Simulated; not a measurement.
# One atom moved over a plane in AlGaN2

These are results of an electronic-structure code, DFT r2SCAN, scalar-relativistic, plane waves, PAW, not measurements. The runs took a 500 eV cutoff, a Γ-centred 12×12×6 mesh and Gaussian smearing (0.05 eV). No spin polarisation. Energies are free energies at this smearing, counted from the undisturbed cell; pressure is positive in compression.

Reference structure (as given, not relaxed at this level; it stands at -0.4 GPa, and it needn't be the usual structure):

```yaml
crystal:
  lattice:
    - [3.14528, 0.00000, 0.00000]
    - [-1.57264, 2.72389, 0.00000]
    - [0.00000, 0.00000, 5.09689]
  atoms:
    - { symbol: Al, position: [0.00000, 0.00000, 0.99926] }
    - { symbol: Ga, position: [0.66667, 0.33333, 0.49717] }
    - { symbol: N, position: [0.66667, 0.33333, 0.11180] }
    - { symbol: N, position: [0.00000, 0.00000, 0.62816] }
```

Atom 1 (Al) is moved by p along (0.707, 0.707, 0.000) and q along (0.000, 0.000, 1.000) (Å), all else fixed. Points are written (p, q).

Energy above the undisturbed cell in eV/cell (a dash: not computed):

| p \ q | -0.450 | -0.225 | 0.000 | 0.225 | 0.450 |
| --- | --- | --- | --- | --- | --- |
| -0.450 | ? | 1.32 | 1.18 | 2.06 | 3.17 |
| -0.225 | 4.04 | – | ? | – | 1.78 |
| 0.000 | 4.20 | 0.76 | 0.00 | ? | 1.25 |
| 0.225 | 4.09 | – | – | – | – |
| 0.450 | 4.05 | – | 2.43 | – | ? |

Question: Fill in the withheld energies.

Answer: (-0.450, -0.450): 3.66; (-0.225, 0.000): 0.33; (0.000, 0.225): 0.42; (0.450, 0.450): 5.44.

Time and hardware: 17 of the runs behind this (r2SCAN single point; inputs of 4 atoms) took 12 to 74 s of wall time each (median 52 s), on one thread of Arm Neoverse V2 or Intel Xeon at 2.7 GHz. Launch command: `dft run input.yaml --threads 1 --pin off --max-ram 2560MiB --backend cpu --events-out ev --progress --plain --runs-dir out`. The hosts were shared, and the program was a development build.
